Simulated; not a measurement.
These are results of an electronic-structure code, DFT PBE, scalar-relativistic, plane waves, PAW, not measurements. Settings: cutoff 420 eV, Γ-centred meshes spaced at most about 0.3 Å⁻¹, and about 0.25 Å⁻¹ or finer for metals (2π included), Gaussian smearing. Collinear spin in cells that started with moments and kept them past the coarse steps, no spin elsewhere.

All energies are static (0 K, no zero-point motion). Lower structures may exist.

Question: Which of these relaxed structures of TiBr₂ is the lowest in energy?
A.

```
Ti Br
1.0
     3.73701    0.00000    0.00000
    -1.86851    3.23635    0.00000
     0.00000    0.00000    7.44156
Ti Br
1 2
Cartesian
  0.0000 0.0000 0.0000
  0.0000 2.1576 1.5964
  1.8685 1.0788 5.8452
```

B.

```
Ti Br
1.0
     3.46879    0.00000    0.00000
    -1.73440    3.00406    0.00000
     0.00000    0.00000    7.91789
Ti Br
1 2
Direct
  0.66667 0.33333 0.00000
  0.00000 0.00000 0.78649
  0.00000 0.00000 0.21351
```

C.

```
Ti Br
1.0
     3.95781    0.00000    0.00000
     0.00000    3.95781    0.00000
     0.00000    0.00000    5.09448
Ti Br
1 2
Direct
  0.00000 0.00000 0.50000
  0.00000 0.00000 0.00000
  0.50000 0.50000 0.50000
```

D.

```
Ti Br
1.0
     3.25941    0.00000    0.00000
     0.00000    3.25941    0.00000
     0.00000    0.00000    7.90591
Ti Br
1 2
Direct
  0.00000 0.00000 0.00000
  0.50000 0.50000 0.20186
  0.50000 0.50000 0.79814
```

Answer: B. It has space group P-6m2 (No. 187); the next, A, with the cadmium iodide type, space group P-3m1 (No. 164), lies 65 meV/atom higher. Largest moments: B no spin, A 1.5 μB, D 0.4 μB, C 1.5 μB. Counting Br atoms around Ti (those within 1.25 times the shortest such distance or 1.15 times the sum of covalent radii, 1.27 where that leaves under three), the lowest and the next both have Ti 6.

No dispersion correction is applied, so the spacing and binding between layers, chains or molecules are poorly described (P-6m2, P-3m1, P4/mmm at 28.0 Å³/atom), and this can change margins and order among such cells. In such compounds of Ti a zero gap at this level may well be an artefact, since no Hubbard U is applied. The magnetic state reached may not be the lowest. The P-3m1 cell at 30.0 Å³/atom was relaxed from a cell as deposited in COD. Cells relaxed within their symmetry can be saddle points. Some types were kept out of the candidates beforehand, so the set may lack a known form.

Run times: 4 of the runs behind this (PBE cell relaxation; inputs of 3 atoms) took 32 s to 3.1 min of wall time each, on one thread of Arm Neoverse V2. Launch command: `dft run input.yaml --threads 1 --pin off --max-ram 2560MiB --backend cpu --events-out ev --progress --plain --runs-dir out`. The hosts were shared, so the times are rough. The program was a development build.
